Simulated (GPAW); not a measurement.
## ScTe in GPAW: convergence with k mesh

Input of the first run (k mesh 2 × 2 × 1); the others differ in this setting and in those tied to it:

run.py

```python
from ase import Atoms
from ase.dft.bandgap import bandgap
from ase.io import write
from ase.units import GPa
from gpaw import GPAW, PW

atoms = Atoms(['Te', 'Te', 'Sc', 'Sc'],
              cell=[[4.122, 0.0, 0.0],
                    [-2.061, 3.5697567144, 0.0],
                    [0.0, 0.0, 6.735]],
              scaled_positions=[[0.6666666667, 0.3333333333, 0.75],
                                [0.3333333333, 0.6666666667, 0.25],
                                [0.0, 0.0, 0.5],
                                [0.0, 0.0, 0.0]],
              pbc=True)

calc = GPAW(mode=PW(600),
            xc='RPBE',
            kpts={'size': (2, 2, 1), 'gamma': True},
            occupations={'name': 'fermi-dirac', 'width': 0.05},
            nbands=33,
            convergence={'density': 1e-05, 'energy': 1e-05},
            maxiter=100,
            txt='gpaw.txt')
atoms.calc = calc
energy = atoms.get_potential_energy()
forces = atoms.get_forces()
stress = atoms.get_stress()
calc.write('gs.gpw')
write('result.traj', atoms)
print(f'Energy: {energy:.6f} eV')
print('Forces (eV/A):')
print(forces.round(4))
print('Stress (GPa):', (stress / GPa).round(3))
print('Fermi level:', round(calc.get_fermi_level(), 4), 'eV')
print(f'Gap: {bandgap(calc)[0]:.4f} eV, direct: {bandgap(calc, direct=True)[0]:.4f} eV')
```

Potentials or basis: the program's PAW data sets (release 1.2.1) made for this functional, pw.

Command:

```console
$ OMP_NUM_THREADS=1 python run.py
```

Hardware: 1 thread of Arm Neoverse V1 (shared host).

```tsv
k mesh	energy less the tightest run, at zero smearing (meV/atom)	pressure (GPa)	gap on the mesh (eV)	SCF cycles	CPU time (s)	peak memory (GiB)
2 × 2 × 1	-0.78	6.32	1.042	12	8.4	0.18
3 × 3 × 2	-17.97	4.67	0.000	11	17	0.18
4 × 4 × 2	7.83	4.84	0.000	11	22	0.19
5 × 5 × 3	4.72	4.85	0.107	11	31	0.19
6 × 6 × 3	-0.87	4.79	0.000	11	42	0.2
7 × 7 × 4	-4.99	4.65	0.000	12	70	0.23
8 × 8 × 5	3.55	4.75	0.000	11	94	0.26
10 × 10 × 6	0.00	4.74	0.000	12	170	0.34
```

Against the tightest run, the pressure stays within 0.1 GPa from 6 × 6 × 3 on; the gap on the mesh stays within 0.01 eV from 6 × 6 × 3 on. Not settled before the last step: the energy (to 1 meV/atom). Meshes of other sizes hit other points, so gaps and Fermi surfaces needn't settle smoothly. The tightest run that finished is the yardstick and may itself not be fully converged.

Spin-orbit coupling is left out, which matters for the levels of Te.
